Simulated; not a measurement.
# Band edges of BP (F-43m)

```xyz
2
Lattice="0.0000 2.2683 2.2683 2.2683 0.0000 2.2683 2.2683 2.2683 0.0000" Properties=species:S:1:pos:R:3 pbc="T T T"
B     0.0000    0.0000    0.0000
P     3.4024    3.4024    3.4024
```

The conventional cell has a = 4.537 Å, b = 4.537 Å, c = 4.537 Å, α = 90.00°, β = 90.00°, γ = 90.00°. B (atom 1) has 4 P at 1.96 Å as nearest neighbours. P (atom 2) has 4 B at 1.96 Å as nearest neighbours.

Unless marked otherwise, the numbers come from r²SCAN, all-electron LAPW, scalar-relativistic. k mesh 8×8×8, fixed occupations, basis error target 1 meV/atom. The cell was relaxed by PAW under this functional.

Extrema are searched on a 16×16×16 mesh and refined by Newton steps; masses come from band slopes 0.005 Å⁻¹ away, 1/m* = (1/ħ²) d²E/dk², negative for holes (the finite step makes the lightest masses up to about 3 % heavy). k is in units of the reciprocal vectors.

Problem. Where are the band edges, and is the gap direct?

Solution. The valence maximum lies at Gamma (0.000, 0.000, 0.000) and the conduction minimum at (0.000, 0.414, 0.414), so the generalised Kohn-Sham gap of 1.411 eV is indirect; the least direct gap on the mesh is 3.599 eV.

Problem. What are the electron masses at the edge?

Solution. The principal masses are 0.219, 0.219, 1.28 mₑ. One valley has a density-of-states mass (m₁m₂m₃)^(1/3) = 0.394; 6 valleys give N^(2/3) times that, 1.3; the direction-averaged conductivity mass 3/Σ(1/mᵢ) is 0.302 mₑ.

Problem. Several bands lie at or near the hole edge, or its surface isn't an ellipsoid. What are the masses by direction?

Solution. 

| direction | branch from the edge | its level at the point (eV from the edge) | m*/mₑ |
| --- | --- | --- | --- |
| 100 | 1 | 0.000 | -0.318 |
| 100 | 2 | 0.000 | -0.24 |
| 100 | 3 | 0.000 | -0.24 |
| 110 | 1 | 0.000 | -2.31 |
| 110 | 2 | 0.000 | -0.24 |
| 110 | 3 | 0.000 | -0.145 |
| 111 | 1 | 0.000 | -0.597 |
| 111 | 2 | 0.000 | -0.597 |
| 111 | 3 | 0.000 | -0.123 |
| 11-2 | 1 | 0.000 | -0.88 |
| 11-2 | 2 | 0.000 | -0.343 |
| 11-2 | 3 | 0.000 | -0.135 |

Problem. Along the Cartesian direction 110 the conduction slope is 0.102 eV·Å one step out. What is it four steps out, and what does that say?

Solution. 0.4076 eV·Å, 3.996 times the first; a parabola would give 4, so the band is nearly parabolic here.

Problem. What electronic dielectric constant and refractive index follow from the same bands (independent particles)?

Solution. ε∞ = (8.81, 8.81, 8.81), so n ≈ √ε∞ = 2.97 (mean over directions) well under the gap and the normal reflectivity is ((n − 1)/(n + 1))² = 0.246. With the conductivity mass, a hydrogenic donor screened by ε∞ alone would bind by 13.6 eV × m*/ε∞² = 53 meV; static screening by the ions makes it shallower. Local fields, left out here, lower ε∞ by several per cent.

Problem. What gap does PAW give in the same cell?

Solution. 1.410 eV, -1 meV from the LAPW value.

Problem. Cells strained by ±0.5 % (all lengths, zz alone, equal engineering shears γ in yz, zx, xy; ions relaxed) give deformation potentials. How do the edge levels move, in eV per unit strain against the centre of the top valence set?

Solution. 

```json
{"point": "Gamma", "k": "0.00 0.00 0.00", "side": "valence", "bands": "3", "level (eV)": "0.000", "d/dlnV": "0.00", "d/dε_zz": "0.00", "d/dγ": "0.00*", "split/ε_zz": "10.42", "split/γ": "12.55"}
{"point": "general", "k": "0.00 0.41 0.41", "side": "valence", "bands": "2", "level (eV)": "-4.182", "d/dlnV": "3.65", "d/dε_zz": "0.13", "d/dγ": "0.00", "split/ε_zz": "2.29", "split/γ": "16.87"}
{"point": "general", "k": "0.00 0.41 0.41", "side": "conduction", "bands": "1", "level (eV)": "1.411", "d/dlnV": "1.41", "d/dε_zz": "-3.05", "d/dγ": "0.01", "split/ε_zz": "–", "split/γ": "–"}
{"point": "general", "k": "0.41 0.41 0.00", "side": "valence", "bands": "2", "level (eV)": "-4.182", "d/dlnV": "3.65", "d/dε_zz": "10.70", "d/dγ": "0.00", "split/ε_zz": "0.00", "split/γ": "16.87"}
{"point": "general", "k": "0.41 0.41 0.00", "side": "conduction", "bands": "1", "level (eV)": "1.411", "d/dlnV": "1.41", "d/dε_zz": "10.31", "d/dγ": "0.01", "split/ε_zz": "–", "split/γ": "–"}
{"point": "X", "k": "0.50 0.50 0.00", "side": "valence", "bands": "2", "level (eV)": "-4.360", "d/dlnV": "3.79", "d/dε_zz": "11.05", "d/dγ": "0.00*", "split/ε_zz": "0.00", "split/γ": "17.03"}
{"point": "X", "k": "0.50 0.50 0.00", "side": "conduction", "bands": "1", "level (eV)": "1.503", "d/dlnV": "1.94", "d/dε_zz": "9.71", "d/dγ": "0.02*", "split/ε_zz": "–", "split/γ": "–"}
{"point": "X", "k": "0.50 0.00 0.50", "side": "valence", "bands": "2", "level (eV)": "-4.360", "d/dlnV": "3.79", "d/dε_zz": "0.16", "d/dγ": "0.00*", "split/ε_zz": "2.08", "split/γ": "17.03"}
{"point": "X", "k": "0.50 0.00 0.50", "side": "conduction", "bands": "1", "level (eV)": "1.503", "d/dlnV": "1.94", "d/dε_zz": "-1.94", "d/dγ": "0.02*", "split/ε_zz": "–", "split/γ": "–"}
{"point": "L", "k": "0.00 0.50 0.00", "side": "valence", "bands": "2", "level (eV)": "-1.872", "d/dlnV": "1.29", "d/dε_zz": "1.29", "d/dγ": "-3.71", "split/ε_zz": "13.59", "split/γ": "4.21"}
{"point": "L", "k": "0.00 0.50 0.00", "side": "conduction", "bands": "1", "level (eV)": "4.107", "d/dlnV": "-6.27", "d/dε_zz": "-6.26", "d/dγ": "-7.34", "split/ε_zz": "–", "split/γ": "–"}
{"point": "L", "k": "0.50 0.50 0.50", "side": "valence", "bands": "2", "level (eV)": "-1.872", "d/dlnV": "1.29", "d/dε_zz": "1.29", "d/dγ": "11.12", "split/ε_zz": "13.59", "split/γ": "0.00"}
{"point": "L", "k": "0.50 0.50 0.50", "side": "conduction", "bands": "1", "level (eV)": "4.107", "d/dlnV": "-6.27", "d/dε_zz": "-6.26", "d/dγ": "21.99", "split/ε_zz": "–", "split/γ": "–"}
```

For the triplet at Γ the single level moves against the pair by 3bε_zz and by 3√3 d (γ/2), so b = -3.47 eV and d = -4.83 eV.

Sets with another level within 0.15 eV are left out, since it mixes in under strain; the reference set stays in any case. Entries marked * vanish by symmetry to first order; what they show is the residue of the finite step. These cells use a basis error target of 0.5 meV/atom.

Limits of these numbers: semilocal gaps are low, and what follows the gap (onsets, screening, light masses) shifts with it; without spin-orbit coupling, bands that meet at the valence top are not the light and heavy holes of experiment; the frozen-core PAW files of the compared runs were fitted under PBE, their cores solved anew for this functional.

Timing: 11 timed runs behind this (inputs of 2 atoms) took 2.7 to 38 s of wall time each (median 11 s), on one thread of Arm Neoverse V2. Of these: r2SCAN band structure, 25 s. Launch command: `dft run input.yaml --threads 1 --pin off --max-ram 3072MiB --backend cpu --events-out ev --progress --plain --runs-dir out`. The hosts were shared, and the program was a development build.
